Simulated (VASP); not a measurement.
# HfO2 (Fm-3m) in VASP: settings compared, part 2 of 4

VASP 6.6.1. Earlier steps stand in the parts before.

## (3) G0W0 quasiparticle levels, PBE

Input file POSCAR:

```
HfO2
1.0
    0.0000000000      2.5575000000      2.5575000000
    2.5575000000      0.0000000000      2.5575000000
    2.5575000000      2.5575000000      0.0000000000
Hf O
1 2
Direct
    0.0000000000      0.0000000000      0.0000000000
    0.7500000000      0.7500000000      0.7500000000
    0.2500000000      0.2500000000      0.2500000000
```

Input file INCAR.step1:

```
SYSTEM = HfO2
PREC = Accurate
ENCUT = 450
EDIFF = 1E-8
ISMEAR = 0
SIGMA = 0.01
LREAL = .False.
LASPH = .True.
NELM = 80
ALGO = Normal
LWAVE = .True.
LCHARG = .False.
GGA = PE
```

Input file INCAR.step2:

```
SYSTEM = HfO2
PREC = Accurate
ENCUT = 450
EDIFF = 1E-8
ISMEAR = 0
SIGMA = 0.01
LREAL = .False.
LASPH = .True.
NELM = 1
ALGO = Exact
LWAVE = .True.
LCHARG = .False.
GGA = PE
NBANDS = 145
LOPTICS = .True.
ISTART = 1
```

Input file INCAR.step3:

```
SYSTEM = HfO2
PREC = Accurate
ENCUT = 450
EDIFF = 1E-8
ISMEAR = 0
SIGMA = 0.01
LREAL = .False.
LASPH = .True.
ALGO = EVGW0
LWAVE = .False.
LCHARG = .False.
GGA = PE
NELMGW = 1
NBANDS = 145
ENCUTGW = 200
NOMEGA = 48
PRECFOCK = Fast
ISTART = 1
NBANDSGW = 20
```

Input file KPOINTS:

```
Automatic mesh
0
Gamma
  5 5 5
  0 0 0
```

Potentials or basis: VASP PAW PBE potentials, release 64 (Hf_sv_GW, O_GW).

Command:

```sh
cat potpaw_PBE.64/Hf_sv_GW/POTCAR potpaw_PBE.64/O_GW/POTCAR > POTCAR
cp INCAR.step1 INCAR
mpirun -np 1 vasp_std > vasp.out
cp INCAR.step2 INCAR
mpirun -np 1 vasp_std > vasp.out
cp INCAR.step3 INCAR
mpirun -np 1 vasp_std > vasp.out
```

OUTCAR:

```text
SYSTEM = HfO2
   PREC = Accurate
   ENCUT = 450
   EDIFF = 1E-8
   ISMEAR = 0
   LREAL = .False.
   LASPH = .True.
   GGA = PE
   NELMGW = 1
   ENCUTGW = 200
   PRECFOCK = Fast
   ISTART = 1

 Found     10 irreducible k-points:

 Following reciprocal coordinates:
            Coordinates               Weight
  0.000000  0.000000  0.000000      1.000000
  0.200000  0.000000  0.000000      8.000000
  0.400000  0.000000  0.000000      8.000000
  0.200000  0.200000  0.000000      6.000000
  0.400000  0.200000  0.000000     24.000000
 -0.400000  0.200000  0.000000     24.000000
   k-points           NKPTS =     10   k-points in BZ     NKDIM =    125   number of bands    NBANDS=    145
   number of dos      NEDOS =    301   number of ions     NIONS =      3
   total plane-waves  NPLWV =  21952
   dimension x,y,z NGX =    28 NGY =   28 NGZ =   28
   dimension x,y,z NGXF=    56 NGYF=   56 NGZF=   56
   ions per type =               1   2
   NGX,Y,Z   is equivalent  to a cutoff of  12.87, 12.87, 12.87 a.u.
   NGXF,Y,Z  is equivalent  to a cutoff of  25.74, 25.74, 25.74 a.u.
 SYSTEM =  HfO2
   PREC   = accura    normal or accurate (medium, high low for compatibility)
   ISTART =      1    job   : 0-new  1-cont  2-samecut
[... 27 lines left out ...]
     AMIX_MAG =   1.60;   BMIX_MAG =  1.00
  volume/ion in A,a.u.               =      11.15        75.26
  Fermi-wavevector in a.u.,A,eV,Ry     =   1.465502  2.769396 29.221160  2.147695
  Thomas-Fermi vector in A             =   2.581351
   LORBIT       =      0    0 simple, 1 ext, 2 COOP (PROOUT), +10 PAW based schemes
   GGA     = PE    functional components
   LHFCALC =     T    Hartree Fock is set to
   PRECFOCK=fast      Normal, Fast or Accurate (Low or Medium for compatibility)
   ENCUT4O =  -1.0   cutoff for four orbital integrals eV
   NKREDX  =     1    reduce k-point grid by
   NKREDY  =     1    reduce k-point grid by
   NKREDZ  =     1    reduce k-point grid by
   AEXX    =    1.0000 exact exchange contribution
   HFSCREEN=    0.0000 screening length (either q_TF or 0.3 A-1)
   HFSCREENC=   0.0000 screening length for correlation (either q_TF or 0.3 A-1)
   ENCUTFOCK=  -1.0 apply spherical cutoff to Coloumb kernel
   IVDW    =     0    specifies the selected vdW correction
   LEPSILON=     F    determine dielectric tensor
   LRPA    =     F    only Hartree local field effects (RPA)
   LRPAFORCE           =     F    calculate RPA forces
   ENCUTGW             = 200.0    cutoff for response function in eV
   ENCUTGWSOFT         = 160.0    soft cutoff for Coulomb kernel in GW response function in eV
   ENCUTLF             =  -1.0    cutoff for local field effects
   NELMGW              =     1    number of iterations in solving QP/BSE equation
   NELMHF              =     1    number of iterations in the inner HF iteration
   NKREDLFX            =     1    NKREDLFY  =   1   NKREDLFZ  =   1
 non-spin polarized calculation
 Gauss-broadening in eV      SIGMA  =   0.01
  energy-cutoff  :      450.00
  volume of cell :       33.46
 maximum number of plane-waves:       739
 NGX is ok and might be reduce to    28
  NGX = 16; NGY = 16; NGZ = 16
   NGX = 13   NGY = 13   NGZ = 13
 maximum number of plane-waves:       220

 QP shifts <psi_nk| G(iteration)W_0 |psi_nk>: iteration 1
 for sc-GW calculations column KS-energies equals QP-energies in previous step
 and V_xc(KS)=  KS-energies - (<T + V_ion + V_H > + <T+V_H+V_ion>^1  + <V_x>^1)

 k-point   1 :       0.0000    0.0000    0.0000
  band No.  KS-energies  QP-energies   sigma(KS)   V_xc(KS)     V^pw_x(r,r')   Z            occupation Imag(sigma)

      1     -54.6410     -55.6300     -22.2626     -20.6351     -35.0532       0.6077       2.0000       2.0402
      2     -23.0921     -25.2652     -22.1518     -19.3261     -28.0172       0.7690       2.0000       0.6556
      3     -23.0921     -25.2652     -22.1518     -19.3261     -28.0172       0.7690       2.0000       0.6556
      4     -23.0921     -25.2652     -22.1518     -19.3261     -28.0172       0.7690       2.0000       0.6556
      5     -11.9167     -13.6982     -21.0812     -18.5129     -30.3063       0.6937       2.0000       1.5592
      6      -8.9815     -10.8376     -23.2211     -20.6681     -31.9935       0.7270       2.0000       1.3475
[... 132 lines left out ...]
     19      19.2815      19.8794     -13.3446     -14.0866      -7.9380       0.8058       0.0000      -0.5100
     20      23.3623      24.2660     -11.2651     -12.3692      -5.5019       0.8185       0.0000      -0.7116

 [... further k-points ...]
```

OUTCAR.step1:

```text
SYSTEM = HfO2
   PREC = Accurate
   ENCUT = 450
   EDIFF = 1E-8
   ISMEAR = 0
   LREAL = .False.
   LASPH = .True.
   NELM = 80
[... 224 lines left out ...]
      0.00000      0.00000      0.00000        -0.000000     -0.000000     -0.000000
      3.83625      3.83625      3.83625        -0.000000     -0.000000      0.000000
      1.27875      1.27875      1.27875         0.000000      0.000000      0.000000
 -----------------------------------------------------------------------------------
    total drift:                                0.000000      0.000000      0.000000

  FREE ENERGIE OF THE ION-ELECTRON SYSTEM (eV)
  ---------------------------------------------------
  free  energy   TOTEN  =       -32.9683759118 eV

  energy  without entropy=      -32.9683759118  energy(sigma->0) =      -32.96837591
```

OUTCAR.step2:

```text
SYSTEM = HfO2
   PREC = Accurate
   ENCUT = 450
   EDIFF = 1E-8
[... 611 lines left out ...]
  --------------------------------------------------------------------------------------------------------------
     0.00000     5.36137     5.36137     5.36137     0.00000     0.00000    -0.00000
     2.36518     5.80721     5.80721     5.80721     0.00000     0.00000    -0.00000
     4.73036     8.98299     8.98299     8.98299     0.00000     0.00000    -0.00000
     7.09554     7.50325     7.50325     7.50325    -0.00000    -0.00000     0.00000
     9.46071    -2.53119    -2.53119    -2.53119     0.00000    -0.00000     0.00000
    11.82589    -1.61663    -1.61663    -1.61663     0.00000    -0.00000     0.00000
[... 92 lines left out ...]
   231.78750     0.98170     0.98170     0.98170     0.00000    -0.00000    -0.00000
   234.15268     0.98209     0.98209     0.98209     0.00000    -0.00000    -0.00000
```

It took 4 min on 1 thread of Intel Xeon 6975P-C (Granite Rapids), shared host; peak memory 0.49 GiB.

These settings aren't checked as converged: the numbers below hold their error.

What came out:

```yaml
Band_gap_on_the_k_mesh_mean-field_level: 4.00 eV, indirect (least direct gap 4.32 eV)
Quasiparticle_gap: 5.54 eV
Least_direct_quasiparticle_gap: 5.85 eV
```

Caveat: the k mesh is coarse (spacing up to 0.43 Å⁻¹), so the values aren't converged; bands, screening cutoff and mesh are small and nothing is extrapolated, so the quasiparticle values aren't converged; spin-orbit coupling is left out, which moves the levels of the heavy elements; an odd mesh through Γ misses points on the zone boundary, where band edges often lie.

## (4) G0W0 quasiparticle levels, PBE

POSCAR is that of step 3.

INCAR.step1 is that of step 3.

Edit INCAR.step2 of step 3 so:

```diff
@@ -13,3 +13,3 @@
 GGA = PE
-NBANDS = 145
+NBANDS = 24
 LOPTICS = .True.
```

Edit INCAR.step3 of step 3 so:

```diff
@@ -13,4 +13,4 @@
 NELMGW = 1
-NBANDS = 145
-ENCUTGW = 200
+NBANDS = 24
+ENCUTGW = 100
 NOMEGA = 48
```

Input file KPOINTS:

```
Automatic mesh
0
Gamma
  3 3 3
  0 0 0
```

Potentials or basis: VASP PAW PBE potentials, release 64 (Hf_sv_GW, O_GW).

Command:

```sh
cat potpaw_PBE.64/Hf_sv_GW/POTCAR potpaw_PBE.64/O_GW/POTCAR > POTCAR
cp INCAR.step1 INCAR
mpirun -np 1 vasp_std > vasp.out
cp INCAR.step2 INCAR
mpirun -np 1 vasp_std > vasp.out
cp INCAR.step3 INCAR
mpirun -np 1 vasp_std > vasp.out
```

OUTCAR:

```text
SYSTEM = HfO2
   PREC = Accurate
   ENCUT = 450
   EDIFF = 1E-8
   ISMEAR = 0
   LREAL = .False.
   LASPH = .True.
   GGA = PE
   NELMGW = 1
   ENCUTGW = 100
   PRECFOCK = Fast
   ISTART = 1

 Found      4 irreducible k-points:

 Following reciprocal coordinates:
            Coordinates               Weight
  0.000000  0.000000  0.000000      1.000000
  0.333333  0.000000  0.000000      8.000000
  0.333333  0.333333  0.000000      6.000000
 -0.333333  0.333333  0.000000     12.000000
   k-points           NKPTS =      4   k-points in BZ     NKDIM =     27   number of bands    NBANDS=     24
   number of dos      NEDOS =    301   number of ions     NIONS =      3
   total plane-waves  NPLWV =  21952
   dimension x,y,z NGX =    28 NGY =   28 NGZ =   28
   dimension x,y,z NGXF=    56 NGYF=   56 NGZF=   56
   ions per type =               1   2
   NGX,Y,Z   is equivalent  to a cutoff of  12.87, 12.87, 12.87 a.u.
   NGXF,Y,Z  is equivalent  to a cutoff of  25.74, 25.74, 25.74 a.u.
 SYSTEM =  HfO2
   PREC   = accura    normal or accurate (medium, high low for compatibility)
   ISTART =      1    job   : 0-new  1-cont  2-samecut
   ICHARG =      0    charge: 1-file 2-atom 10-const
   ISPIN  =      1    spin polarized calculation?
[... 26 lines left out ...]
  volume/ion in A,a.u.               =      11.15        75.26
  Fermi-wavevector in a.u.,A,eV,Ry     =   1.465502  2.769396 29.221160  2.147695
  Thomas-Fermi vector in A             =   2.581351
   LORBIT       =      0    0 simple, 1 ext, 2 COOP (PROOUT), +10 PAW based schemes
   GGA     = PE    functional components
   LHFCALC =     T    Hartree Fock is set to
   PRECFOCK=fast      Normal, Fast or Accurate (Low or Medium for compatibility)
   ENCUT4O =  -1.0   cutoff for four orbital integrals eV
   NKREDX  =     1    reduce k-point grid by
   NKREDY  =     1    reduce k-point grid by
   NKREDZ  =     1    reduce k-point grid by
   AEXX    =    1.0000 exact exchange contribution
   HFSCREEN=    0.0000 screening length (either q_TF or 0.3 A-1)
   HFSCREENC=   0.0000 screening length for correlation (either q_TF or 0.3 A-1)
   ENCUTFOCK=  -1.0 apply spherical cutoff to Coloumb kernel
   IVDW    =     0    specifies the selected vdW correction
   LEPSILON=     F    determine dielectric tensor
   LRPA    =     F    only Hartree local field effects (RPA)
   LRPAFORCE           =     F    calculate RPA forces
   ENCUTGW             = 100.0    cutoff for response function in eV
   ENCUTGWSOFT         =  80.0    soft cutoff for Coulomb kernel in GW response function in eV
   ENCUTLF             =  -1.0    cutoff for local field effects
   NELMGW              =     1    number of iterations in solving QP/BSE equation
   NELMHF              =     1    number of iterations in the inner HF iteration
   NKREDLFX            =     1    NKREDLFY  =   1   NKREDLFZ  =   1
 non-spin polarized calculation
 Gauss-broadening in eV      SIGMA  =   0.01
  energy-cutoff  :      450.00
  volume of cell :       33.46
 maximum number of plane-waves:       745
 NGX is ok and might be reduce to    28
  NGX = 14; NGY = 14; NGZ = 14
   NGX = 13   NGY = 13   NGZ = 13
 maximum number of plane-waves:        81
 NGX is ok and might be reduce to    14

 QP shifts <psi_nk| G(iteration)W_0 |psi_nk>: iteration 1
 for sc-GW calculations column KS-energies equals QP-energies in previous step
 and V_xc(KS)=  KS-energies - (<T + V_ion + V_H > + <T+V_H+V_ion>^1  + <V_x>^1)

 k-point   1 :       0.0000    0.0000    0.0000
  band No.  KS-energies  QP-energies   sigma(KS)   V_xc(KS)     V^pw_x(r,r')   Z            occupation Imag(sigma)

      1     -54.6395     -55.9969     -23.0123     -20.6351     -35.0507       0.5710       2.0000       2.1449
      2     -23.0906     -25.1518     -22.0130     -19.3260     -28.0334       0.7671       2.0000       0.7551
      3     -23.0906     -25.1518     -22.0130     -19.3260     -28.0334       0.7671       2.0000       0.7551
      4     -23.0906     -25.1518     -22.0130     -19.3260     -28.0334       0.7671       2.0000       0.7551
      5     -11.9119     -13.8889     -21.3331     -18.5124     -30.3041       0.7009       2.0000       1.9234
      6      -8.9758     -10.9845     -23.4251     -20.6684     -31.9916       0.7287       2.0000       1.5797
[... 71 lines left out ...]
      6      -9.9690     -11.9541     -22.7579     -20.0050     -31.2561       0.7211       2.0000       1.6175
[... 12 lines left out ...]
     19      19.9029      21.7792     -11.4918     -13.7918      -7.6065       0.8158       0.0000      -0.5788
     20      21.6106      23.8418      -9.9116     -12.6287      -5.9351       0.8212       0.0000      -0.5983
```

It took 14 s on 1 thread of Intel Xeon 6975P-C (Granite Rapids), shared host; peak memory 0.2 GiB.

The run converged, but some of its settings lie outside the range that counts as converged, so its numbers aren't taken as properties of the crystal.

What came out:

```
Band gap on the k mesh, mean-field level : 4.40 eV, direct
Quasiparticle gap                        : 6.27 eV
Least direct quasiparticle gap           : 6.28 eV
```

Caveat: the k mesh is coarse (spacing up to 0.71 Å⁻¹), so the values aren't converged; bands, screening cutoff and mesh are small and nothing is extrapolated, so the quasiparticle values aren't converged; spin-orbit coupling is left out, which moves the levels of the heavy elements; an odd mesh through Γ misses points on the zone boundary, where band edges often lie.

[end of part 2 of 4]
